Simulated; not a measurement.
Runs of the program on TlCu2S2 (Thalcusite). Symmetry: I4/mmm, No. 139, tetragonal system. The conventional cell has a = 3.777 Å, b = 3.777 Å, c = 13.379 Å, α = 90.00°, β = 90.00°, γ = 90.00°. Tl (site symmetry 4/mmm) has 8 S at 3.26 Å as nearest neighbours. Around Cu (site symmetry -4m2) lie 4 S at 2.39 Å and 4 Cu at 2.67 Å. S (site symmetry 4mm) has 4 Cu at 2.39 Å as nearest neighbours.

| task | level | cell | points for each segment of the path | gap on the mesh (eV) | pressure (GPa) | largest force (eV/Å) |
| --- | --- | --- | --- | --- | --- | --- |
| band structure | PBE | as given | 14 | none | -0.4 | (a) |
| band structure | RPBE | as given | 14 | none | 2.4 | 0.63 |
| band structure | PBEsol | as given | 14 | none | -4.8 | 0.96 |
| relaxation of cell and atoms | PBEsol+D4 | relaxed | - | none | 0.0 | - |
| band structure | LDA | as given | 14 | none | -7.5 | (b) |
| band structure | revPBE | as given | 14 | none | 1.6 | 0.66 |

Alike in all rows: potentials or basis built-in PAW; no spin polarisation; k mesh 7 × 7 × 7; cutoff (eV) 420; smearing fermi-dirac 0.05 eV.

Problem. Fill in the values left out.

Solution. (a) 0.75; (b) 1.15.

Caveats: the run has no spin polarisation; spin-orbit coupling is left out, which moves the levels of the heavy elements (some runs); the PAW data sets come from PBE, with cores solved anew for the run's functional, which leaves a small shift of forces and pressure (some runs); the plane-wave basis is chosen anew once the cell has moved, so the energies of steps on either side of that aren't comparable (some runs); pairwise dispersion overbinds metals, which lowers pressure and volume (some runs); forces of over 1 eV/Å show positions far from the minimum, so gaps and moduli don't describe the material at rest (some runs).

A k mesh can miss the band edges, and the runs leave out spin-orbit coupling on Tl.

A gap of «none» marks a metal or a gap under the smearing width.

Wall time of the runs with 5 atoms in the input: revPBE band structure, 13 s; LDA band structure, 13 s; PBEsol band structure, 13 s; PBE band structure, 13 s; RPBE band structure, 21 s; PBEsol+D4 cell relaxation, 28 s. They ran on 2 threads of Arm Neoverse V2. Launch command: `dft run input.yaml --threads 2 --pin off --max-ram 5632MiB --backend cpu --events-out ev --progress --plain --runs-dir out`. The times give a sense of scale, and aren't a controlled comparison. The hosts were shared, and the program was a development build.
